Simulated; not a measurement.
MnF$_{2}$: checking an input

We look at MnF$_{2}$: an experimental structure (space group P4_2/mnm), with 6 atoms per cell. Source: COD entry 9007535, which need not be the ambient phase.

These are results of a development build ahead of 0.2.0, DFT, PBE, PAW, plane waves, scalar-relativistic, not measurements.

```yaml
crystal:
  lattice:
    - [4.8738, 0.0, 0.0]
    - [0.0, 4.8738, 0.0]
    - [0.0, 0.0, 3.3107]
  atoms:
    - { symbol: Mn, position: [0.0, 0.0, 0.0], spin: 4.5 }
    - { symbol: Mn, position: [0.5, 0.5, 0.5], spin: 4.5 }
    - { symbol: F, position: [0.3053, 0.3053, 0.0] }
    - { symbol: F, position: [0.1947, 0.8053, 0.5] }
    - { symbol: F, position: [0.6947, 0.6947, 0.0] }
    - { symbol: F, position: [0.8053, 0.1947, 0.5] }
magnetization:
  spin_polarized: true
hamiltonian:
  xc: pbe
  pseudopotentials: { kind: paw }
basis:
  ecutwfc: 420
kpoints:
  mp_grid: { grid: [5, 5, 6] }
scf:
  occupations: { method: fixed }
  lower_state_search: "off"
  max_iter: 60
output:
  forces: true
  stress: true
```

A semilocal functional without U tends to delocalise d and f electrons, and can give a metal where the real compound is an insulator. Gaps of semilocal functionals run low against measured ones. Only one magnetic start was run, with no search, so the state need not be the lowest.

Launched as:
```sh
dft run input.yaml --threads 2 --pin off --max-ram 5120MiB --backend cpu --events-out ev --progress --plain --runs-dir out
```

Machine: 2 threads of Arm Neoverse V2 (shared host).

**Question.** Does the program run this input?

**Answer.** No, it refuses it: inconsistent input (scf.occupations.method, magnetization): a σ = 0 step fill (method: fixed, or a smearing width below the step floor) with no hard lock on the total moment puts the same N_el/2 bands in each spin channel, which gives a total moment of zero, but the starting moments sum to +9.0000 μB; make the starting moments (crystal.atoms[].spin / magnetization.per_species / magnetization.initial_magnetization) sum to zero, or set magnetization.spin_locking.lock_magnetization: hard with an even integer magnetization.initial_magnetization, or use a smearing method with a finite width, such as fermi_dirac

**Question.** What has to change?

**Answer.** The setting at fault is “fixed occupations”: with Fermi–Dirac smearing of 0.1 eV and the automatic number of bands the same cell converges in 13 iterations, ferromagnetic, site moments Mn1 4.19, Mn2 4.19 μB, total 10.00 μB per cell, a gap of 1.10 eV on the k-mesh. Changes that cure it: Fermi–Dirac smearing of 0.1 eV (13 iterations).
